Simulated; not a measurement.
Wanted: the native input for a run.

| Item | Value |
| --- | --- |
| Task | single point |
| Functional | PBE |
| Potentials or basis | built-in PAW |
| Cutoff | 420 eV (not typed: the program's choice for these potentials) |
| k mesh | 7 × 7 × 7 |
| Occupations | gaussian, width 0.029 eV |
| Spin | no spin polarisation |

Ag2S:

```xyz
3
Lattice="0.0000 3.1240 3.1240 3.1240 0.0000 3.1240 3.1240 3.1240 0.0000" Properties=species:S:1:pos:R:3 pbc="T T T"
Ag    1.5620    1.5620    1.5620
Ag    4.6860    4.6860    4.6860
S     0.0000    0.0000    0.0000
```

The cell is a database's computed one.

One way to write it, as run:

input.yaml

```yaml
crystal:
  lattice:
    - [0.0, 3.123988, 3.123988]
    - [3.123988, 0.0, 3.123988]
    - [3.123988, 3.123988, 0.0]
  atoms:
    - { symbol: Ag, position: [0.25, 0.25, 0.25] }
    - { symbol: Ag, position: [0.75, 0.75, 0.75] }
    - { symbol: S, position: [0.0, 0.0, 0.0] }
hamiltonian:
  xc: pbe
  pseudopotentials: { kind: paw }
kpoints:
  mp_grid: { grid: [7, 7, 7] }
scf:
  occupations: { method: gaussian, width: 0.029 }
output:
  forces: true
  stress: true
  eigenvalues: true
  write_density: true
  write_potential: true
  elf: true
  volumetric_format: npy
```

Potentials or basis: built-in PAW.

Command:

```bash
$ dft run input.yaml --threads 2 --pin off --max-ram 5632MiB --backend cpu --events-out ev --progress --plain --runs-dir out
```

It gave:

The pressure is -0.3 GPa and the band gap on the k mesh is none (metal or under the smearing width).

Run time: 1.3 s on 2 threads of Intel(R) Xeon(R) Platinum 8175M CPU @ 2.50GHz (Skylake/Cascade Lake) (shared host), peak memory 0.39 GiB.
